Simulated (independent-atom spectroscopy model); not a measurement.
Calculated for a thin film: kinematic factor at the mean atomic weight, Rutherford cross section in the laboratory frame with L'Ecuyer screening, area = atoms × cross section. Energy loss, isotope splitting and nuclear resonances are left out, resolution is ideal, and atoms about as light as the ion give no peak. Conditions: 1 MeV ⁴He ions, scattering angle 120°.

**Question.** Which composition gives this spectrum?

```
energy (keV)  relative intensity
         735                13.4
         832                16.8
         910               100.0
```

In this model the signal per atom, relative to the largest, is 0.134 for the peak at 735, 0.335 for the peak at 832, 1.00 for the peak at 910.

A. K₂Zn₂Te₃
B. K₂Zn₃Te₂
C. K₂ZnTe₂
D. K₂Zn₂Te

**Answer.** C. Assignments: 735 K, 832 Zn, 910 Te. Intensity over signal per atom gives K 13.4/0.134 ≈ 100, Zn 16.8/0.335 ≈ 50, Te 100.0/1.00 ≈ 100, in the ratio 2 : 1 : 2.
